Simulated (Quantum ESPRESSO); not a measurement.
# Ti (Im-3m) in Quantum ESPRESSO: equation of state, part 2 of 2

Quantum ESPRESSO 7.5.

**4. Single point, PBEsol, 17.32 Å³/atom**

Input file pw.in:

```
&CONTROL
  calculation = 'scf'
  prefix = 'pwscf'
  outdir = './tmp'
  pseudo_dir = './pseudo'
  tprnfor = .true.
  tstress = .true.
  disk_io = 'nowf'
/
&SYSTEM
  ibrav = 0
  nat = 1
  ntyp = 1
  ecutwfc = 45
  ecutrho = 360
  nbnd = 12
  occupations = 'smearing'
  smearing = 'fd'
  degauss = 0.00367493
/
&ELECTRONS
  conv_thr = 2d-10
  electron_maxstep = 120
  mixing_beta = 0.5
/
ATOMIC_SPECIES
Ti    47.8670 ti_pbesol_v1.4.uspp.F.UPF
CELL_PARAMETERS angstrom
  -1.6299862453    1.6299862453    1.6299862453
   1.6299862453   -1.6299862453    1.6299862453
   1.6299862453    1.6299862453   -1.6299862453
ATOMIC_POSITIONS crystal
Ti     0.0000000000    0.0000000000    0.0000000000
K_POINTS automatic
11 11 11 0 0 0
```

Potentials or basis: GBRV 1.5 PBEsol.

Command:

```bash
> OMP_NUM_THREADS=1 mpirun -n 2 pw.x -nk 2 -in pw.in > pw.out
```

pw.out:

```text
This program is part of the open-source Quantum ESPRESSO suite
     for quantum simulation of materials; please cite
         "P. Giannozzi et al., J. Phys.:Condens. Matter 21 395502 (2009);
         "P. Giannozzi et al., J. Phys.:Condens. Matter 29 465901 (2017);
         "P. Giannozzi et al., J. Chem. Phys. 152 154105 (2020);
     in publications or presentations arising from this work. More details at

     Message from routine setup:
     using ibrav=0 with symmetry is DISCOURAGED, use correct ibrav instead

     K-points division:     npool     =       2
     Subspace diagonalization in iterative solution of the eigenvalue problem:
     a serial algorithm will be used

     G-vector sticks info
     --------------------
     sticks:   dense  smooth     PW     G-vecs:    dense   smooth      PW
     Sum         773     387    129                13571     4753     959

     Using Slab Decomposition

     bravais-lattice index     =            0
     lattice parameter (alat)  =       5.3351  a.u.
     unit-cell volume          =     116.8984 (a.u.)^3
     number of atoms/cell      =            1
     number of atomic types    =            1
     number of electrons       =        12.00
     number of Kohn-Sham states=           12
     kinetic-energy cutoff     =      45.0000  Ry
     charge density cutoff     =     360.0000  Ry
     scf convergence threshold =      2.0E-10
     mixing beta               =       0.5000
     number of iterations used =            8  plain     mixing
     Exchange-correlation= SLA  PW   PSX  PSC
                           (   1   4  10   8   0   0   0)

     celldm(1)=   5.335111  celldm(2)=   0.000000  celldm(3)=   0.000000
[... 96 lines left out ...]

     Smooth grid:     4753 G-vectors     FFT dimensions: (  24,  24,  24)

     Check: negative core charge=   -0.000016

     Initial potential from superposition of free atoms

     starting charge      11.0000, renormalised to      12.0000

     negative rho (up, down):  6.400E-04 0.000E+00
     Starting wfcs are   10 randomized atomic wfcs +    2 random wfcs

     Self-consistent Calculation

     iteration #  1     ecut=    45.00 Ry     beta= 0.50
     Davidson diagonalization with overlap
     ethr =  1.00E-02,  avg # of iterations =  4.6

     negative rho (up, down):  1.156E-03 0.000E+00
[... 67 lines left out ...]
     iteration #  9     ecut=    45.00 Ry     beta= 0.50
     Davidson diagonalization with overlap
     ethr =  4.51E-12,  avg # of iterations =  2.0

     negative rho (up, down):  3.957E-04 0.000E+00

     End of self-consistent calculation

          k = 0.0000 0.0000 0.0000 (   603 PWs)   bands (ev):

   -43.1887 -19.1468 -19.1468 -19.1468   7.1174  14.0592  14.0592  14.0592
    15.8444  15.8444  30.5062  30.5062
[... 273 lines left out ...]
   -42.9603 -19.6226 -19.6119 -19.6119  11.0173  11.0267  16.7683  16.7683
    16.9686  20.8749  21.8363  21.8363

     the Fermi energy is    13.0553 ev

!    total energy              =    -119.13732230 Ry
     estimated scf accuracy    <          4.7E-11 Ry
     smearing contrib. (-TS)   =      -0.00158759 Ry
     internal energy E=F+TS    =    -119.13573471 Ry

     The total energy is F=E-TS. E is the sum of the following terms:
     one-electron contribution =     -40.37815801 Ry
     hartree contribution      =      24.17935528 Ry
     xc contribution           =     -17.87022810 Ry
     ewald contribution        =     -85.06670389 Ry

     convergence has been achieved in   9 iterations

     negative rho (up, down):  3.957E-04 0.000E+00

     Forces acting on atoms (cartesian axes, Ry/au):

     atom    1 type  1   force =     0.00000000    0.00000000    0.00000000

     Total force =     0.000000     Total SCF correction =     0.000000

     Computing stress (Cartesian axis) and pressure

     negative rho (up, down):  3.957E-04 0.000E+00
          total   stress  (Ry/bohr**3)                   (kbar)     P=      -49.42
  -0.00033593  -0.00000000   0.00000000          -49.42       -0.00        0.00
   0.00000000  -0.00033593   0.00000000            0.00      -49.42        0.00
   0.00000000   0.00000000  -0.00033593            0.00        0.00      -49.42

=------------------------------------------------------------------------------=
   JOB DONE.
=------------------------------------------------------------------------------=
```

Results:

```
Free energy            : -1620.9458 eV
Pressure               : -4.9 GPa
Band gap on the k mesh : none (metal or under the smearing width)
```

**5. Single point, PBEsol, 17.68 Å³/atom**

pw.in, as its differences from that of step 4:

```diff
@@ -28,5 +28,5 @@
 CELL_PARAMETERS angstrom
-  -1.6299862453    1.6299862453    1.6299862453
-   1.6299862453   -1.6299862453    1.6299862453
-   1.6299862453    1.6299862453   -1.6299862453
+  -1.6410000000    1.6410000000    1.6410000000
+   1.6410000000   -1.6410000000    1.6410000000
+   1.6410000000    1.6410000000   -1.6410000000
 ATOMIC_POSITIONS crystal
```

Command:

```bash
> OMP_NUM_THREADS=1 mpirun -n 2 pw.x -nk 2 -in pw.in > pw.out
```

Hardware: 2 MPI ranks of Arm Neoverse V2, shared host.

Results (log left out):

```yaml
Free_energy: -1620.9329 eV
Pressure: -6.8 GPa
Band_gap_on_the_k_mesh: none (metal or under the smearing width)
```

**6. Single point, PBEsol, 18.03 Å³/atom**

pw.in, as its differences from that of step 5:

```diff
@@ -28,5 +28,5 @@
 CELL_PARAMETERS angstrom
-  -1.6410000000    1.6410000000    1.6410000000
-   1.6410000000   -1.6410000000    1.6410000000
-   1.6410000000    1.6410000000   -1.6410000000
+  -1.6518678664    1.6518678664    1.6518678664
+   1.6518678664   -1.6518678664    1.6518678664
+   1.6518678664    1.6518678664   -1.6518678664
 ATOMIC_POSITIONS crystal
```

Potentials or basis: GBRV 1.5 PBEsol.

Command:

```bash
> OMP_NUM_THREADS=1 mpirun -n 2 pw.x -nk 2 -in pw.in > pw.out
```

Results (log left out):

| Property | Result |
| --- | --- |
| Free energy | -1620.9161 eV |
| Pressure | -8.5 GPa |
| Band gap on the k mesh | none (metal or under the smearing width) |

**7. Single point, PBEsol, 18.38 Å³/atom**

pw.in, as its differences from that of step 6:

```diff
@@ -28,5 +28,5 @@
 CELL_PARAMETERS angstrom
-  -1.6518678664    1.6518678664    1.6518678664
-   1.6518678664   -1.6518678664    1.6518678664
-   1.6518678664    1.6518678664   -1.6518678664
+  -1.6625945817    1.6625945817    1.6625945817
+   1.6625945817   -1.6625945817    1.6625945817
+   1.6625945817    1.6625945817   -1.6625945817
 ATOMIC_POSITIONS crystal
```

Command:

```bash
> OMP_NUM_THREADS=1 mpirun -n 2 pw.x -nk 2 -in pw.in > pw.out
```

Results (log left out):

```
Free energy            : -1620.8957 eV
Pressure               : -10.0 GPa
Band gap on the k mesh : none (metal or under the smearing width)
```

**8. Single point, PBEsol, 18.74 Å³/atom**

pw.in, as its differences from that of step 7:

```diff
@@ -28,5 +28,5 @@
 CELL_PARAMETERS angstrom
-  -1.6625945817    1.6625945817    1.6625945817
-   1.6625945817   -1.6625945817    1.6625945817
-   1.6625945817    1.6625945817   -1.6625945817
+  -1.6731846416    1.6731846416    1.6731846416
+   1.6731846416   -1.6731846416    1.6731846416
+   1.6731846416    1.6731846416   -1.6731846416
 ATOMIC_POSITIONS crystal
```

Command:

```bash
> OMP_NUM_THREADS=1 mpirun -n 2 pw.x -nk 2 -in pw.in > pw.out
```

Hardware: 2 MPI ranks of Arm Neoverse V2, shared host.

It converged, with:

| Quantity | Value |
| --- | --- |
| Free energy | -1620.8721 eV |
| Pressure | -11.4 GPa |
| Band gap on the k mesh | none (metal or under the smearing width) |

**9. Equation of state, PBEsol**

Potentials or basis: GBRV 1.5 PBEsol.

This step only gathers the single runs of the series.

Results:

```
Equilibrium volume : 16.52 Å³/atom (rough: see the caveat)
Bulk modulus       : 113 GPa (rough)
```

Energy against volume, from the lowest point:
| volume (Å³/atom) | energy (meV/atom) |
| --- | --- |
| 16.616 | 0.00 |
| 16.969 | 3.91 |
| 17.323 | 12.55 |
| 17.676 | 25.48 |
| 18.030 | 42.31 |
| 18.383 | 62.69 |
| 18.737 | 86.30 |

Caveat: the minimum lies near or beyond the end of the volumes run.
